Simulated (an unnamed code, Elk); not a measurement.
## Density of states of YbP

```cif
data_structure
_symmetry_space_group_name_H-M 'Fm-3m'
_symmetry_Int_Tables_number 225
_cell_length_a 5.5515
_cell_length_b 5.5515
_cell_length_c 5.5515
_cell_angle_alpha 90.000
_cell_angle_beta 90.000
_cell_angle_gamma 90.000
_cell_volume 171.09
loop_
_atom_site_label
_atom_site_type_symbol
_atom_site_symmetry_multiplicity
_atom_site_Wyckoff_symbol
_atom_site_fract_x
_atom_site_fract_y
_atom_site_fract_z
_atom_site_occupancy
Yb1 Yb 4 b 0.50000 0.00000 0.00000 1
P1 P 4 a 0.00000 0.00000 0.00000 1
```

The runs use the primitive cell with vectors (0.000, 2.776, 2.776), (2.776, 0.000, 2.776), (2.776, 2.776, 0.000) Å, to which the k mesh refers.

The cell is COD entry 1539819, as deposited and not checked against the literature; nothing was relaxed.

Semilocal functionals without a Hubbard term describe localised f shells poorly; where the shell is localised, the real material differs.

Spin–orbit coupling is left out, though it moves levels of the heavy atoms by tenths of an eV or more.

Theory: Elk 11.2.3 with local patches, DFT, PBE, all-electron APW+lo, Dirac cores, scalar-relativistic bands.

Numerical set-up: a Γ-centred 10×10×10 k mesh, Fermi–Dirac smearing of 0.0544 eV, R·Kmax = 8 on the mean sphere radius, lmax = 10, no spin polarisation; Elk's stock basis has no local orbital for empty d or f shells, so empty levels can lie too high; the unnamed code's LAPW agrees with Elk's plain run of this crystal in finding no gap (where the two part, Elk's levels and gaps are left out).

Problem. Which of the resolved shells contributes most within 0.3 eV of the Fermi level?

Solution. Yb f, with 86 % of all states there; P p follows with 5 %.

Problem. Where is the centre of the filled Yb f states between -15 eV and the top of the filled states?

Solution. -0.42 eV from the Fermi level.

Problem. Tabulate the density of states.

Solution. States per eV and cell, averaged over 0.6 eV, from -10.7 to 6.4 eV, with energies (bin centres) from the Fermi level; empty bins are left out. The partial columns, the largest 5 alone, are parts inside the muffin-tin spheres by angular momentum, or the part between the spheres (interstitial), summed over atoms of an element.
```tsv
E (eV)	total	Yb f	interstitial	Yb d	P p	P s
-10.5	0.01	0.00	0.01	0.00	0.00	0.01
-10.0	0.20	0.00	0.08	0.00	0.00	0.11
-9.4	0.65	0.00	0.23	0.01	0.00	0.36
-8.8	2.16	0.01	0.69	0.06	0.00	1.31
-8.2	0.43	0.00	0.13	0.01	0.00	0.27
-4.2	0.04	0.00	0.02	0.00	0.01	0.00
-3.6	0.51	0.00	0.27	0.03	0.14	0.01
-3.0	1.31	0.02	0.67	0.08	0.38	0.02
-2.4	1.20	0.03	0.60	0.06	0.36	0.02
-1.9	1.27	0.08	0.59	0.10	0.41	0.01
-1.3	4.58	0.92	1.63	0.47	1.42	0.00
-0.7	9.95	8.90	0.50	0.12	0.38	0.00
-0.1	14.68	13.54	0.55	0.18	0.35	0.01
0.5	0.93	0.44	0.21	0.06	0.20	0.00
1.0	0.17	0.03	0.06	0.03	0.04	0.00
1.6	0.21	0.01	0.11	0.06	0.02	0.00
2.2	0.39	0.02	0.19	0.12	0.04	0.00
2.8	0.64	0.02	0.31	0.22	0.05	0.00
3.3	0.90	0.03	0.42	0.31	0.07	0.01
3.9	1.17	0.03	0.53	0.43	0.07	0.02
4.5	1.21	0.03	0.51	0.49	0.06	0.02
5.1	2.06	0.03	0.78	0.87	0.08	0.03
5.7	2.46	0.03	0.89	1.06	0.11	0.05
6.2	2.54	0.03	0.82	1.27	0.14	0.05
```

Wall time with 2 atoms in the input: unnamed code, 60 s, on one thread (processor not recorded). The unnamed code was a development build.
